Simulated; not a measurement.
# Deforming MnPd

```
Mn Pd
1.0
     3.11013    0.00000    0.00000
     0.00000    3.11013    0.00000
     0.00000    0.00000    3.11013
Mn Pd
1 1
Cartesian
  0.0000 0.0000 0.0000
  1.5551 1.5551 1.5551
```

Atom numbers follow the list: Mn1, Pd2.

Structure from Materials Project entry mp-1902 (possibly hypothetical), not relaxed further.

Other magnetic orders may lie lower; this is the state that the run reached.

These are results of an electronic-structure code, DFT, r2SCAN, PAW with the program's default frozen-core files, scalar-relativistic, not measurements.

The runs use a Γ-centred 11×11×11 k mesh, Fermi–Dirac smearing of 0.05 eV, cutoff 500 eV, spin-polarised from start moments Mn1 4 μB; the PAW files were made with PBE, and the program remakes their frozen cores for this functional.

The unchanged cell is at 0.37 GPa, so energy changes include a term −P ΔV where the volume moves.

In a metal, stresses and small energies carry noise from the k mesh.

x, y and z are the Cartesian axes of the cell as listed; fractional coordinates follow a strain, and an engineering shear is twice the off-diagonal strain component.

(1) One change gave: energy change +3.4 meV/atom; stress change (xx, yy, zz, yz, xz, xy) 0.12, 0.12, 0.14, 0.00, 0.00, 2.36 GPa, compression positive; moment 4.61 → 4.61 μB. Which change was it?
A. equal xy, yz and zx engineering shear strains of +4 %
B. atom 1 (Mn) moved by (0.0173, 0.0173, 0.0173) Å
C. xy engineering shear strain of -3 %

## Answers

(1) C. For equal xy, yz and zx engineering shear strains of +4 %: energy change +16.3 meV/atom; stress change (xx, yy, zz, yz, xz, xy) 0.56, 0.56, 0.56, -2.79, -2.79, -2.79 GPa, compression positive; moment 4.61 → 4.59 μB. For atom 1 (Mn) moved by (0.0173, 0.0173, 0.0173) Å: energy change +1.3 meV/atom; stress change (xx, yy, zz, yz, xz, xy) 0.05, 0.05, 0.05, 0.03, 0.03, 0.03 GPa, compression positive; change of the force on Mn1 (-0.097, -0.097, -0.097) eV/Å; moment 4.61 → 4.61 μB.

Cost: 4 timed runs behind this (inputs of 2 atoms) took 17 to 56 s of wall time each, on one thread (processor not recorded). The program was a development build.
